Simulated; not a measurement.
GdSe: energy less free atoms and pressure against volume scale

Results calculated with an electronic-structure code, not measured. Periodic Kohn-Sham DFT of a crystal at fixed atoms, scaled to volume_scale times the given cell; pressure positive in compression, energy less spherical unpolarised free atoms, largest_vzz the field gradient of largest size among the nuclei.

The cell before it is scaled or strained (space group Fm-3m, No. 225):
```
cell vectors (Å)
   0.0000     2.8855     2.8855
   2.8855     0.0000     2.8855
   2.8855     2.8855     0.0000
atoms (fractions of the cell vectors)
Gd  0.00000  0.00000  0.00000
Se  0.50000  0.50000  0.50000
```

Settings of every row: method all-electron LAPW; functional PBE; relativity scalar; k mesh 11x11x11; filling fermi-dirac; smearing width 0.03 eV; basis error target 0.25 meV/atom; nucleus gaussian.

Atom:
| element | start moment (bohr magneton) |
| --- | --- |
| Gd | 7 |
| Se | 0 |

Limits: no spin-orbit coupling on heavy atoms; open f shell, the state may not be the lowest; with one magnetic atom in the cell only parallel moments are possible.

| row | volume scale | V (Å³/atom) | energy less free atoms (eV/atom) | pressure (GPa) |
| --- | --- | --- | --- | --- |
| 1 | 0.96 | 23.064 | ? | ? |
| 2 | 0.98 | 23.544 | -10.6386 | 5.052 |
| 3 | 1 | 24.025 | -10.6511 | 3.304 |
| 4 | 1.02 | 24.505 | -10.6586 | 1.733 |
| 5 | 1.04 | 24.986 | -10.6616 | 0.321 |

Cell moment is 6.73 bohr magneton in every row.

Question: what energy less free atoms and pressure should row 1 give?

Worked fit of energy less free atoms. Take u = (V_r/V)^(2/3) − 1 with V_r = 24.265 Å³ an atom, which is twice the finite (Eulerian) strain; such expansions in the strain, on which the Birch-Murnaghan equation of state is built, carry the rest volume and the bulk modulus. The shown rows have u = 0.02031, 0.00665, -0.00654, -0.01933. Least squares give energy less free atoms = −10.65544 + 0.5676 × u + 12.882 × u² eV/atom; a straight line predicts inner rows, each left out in turn, worse (root mean square 0.0032 against 5.3e-06 eV/atom). All shown rows lie on it to the printed digit. The withheld row has u = 0.03442, so the fit gives −10.65544 + 0.5676 × (0.03442) + 12.882 × (0.03442)² = -10.6206 eV/atom.

The calculation gave -10.6206 eV/atom. The fit meets it to the printed digit. This row lies beyond the range of the fit.

Worked fit of pressure. Take u = (V_r/V)^(2/3) − 1 with V_r = 24.265 Å³ an atom, which is twice the finite (Eulerian) strain; such expansions in the strain, on which the Birch-Murnaghan equation of state is built, carry the rest volume and the bulk modulus. The shown rows have u = 0.02031, 0.00665, -0.00654, -0.01933. Least squares give pressure = 2.4975 + 119.028 × u + 332.44 × u² GPa; a straight line predicts inner rows, each left out in turn, worse (root mean square 0.083 against 0.0006 GPa). All shown rows lie on it to the printed digit. The withheld row has u = 0.03442, so the fit gives 2.4975 + 119.028 × (0.03442) + 332.44 × (0.03442)² = 6.988 GPa.

The calculation gave 6.998 GPa. The fit lies 0.010 GPa (0.15 % of the column's range) below it; its largest miss of a shown row is 0.000 GPa. This row lies beyond the range of the fit.

Time and hardware: 5 timed runs behind this (inputs of 2 atoms) took 2.3 to 3.5 min of wall time each (median 2.4 min), on one thread (processor not recorded). The program was a development build.
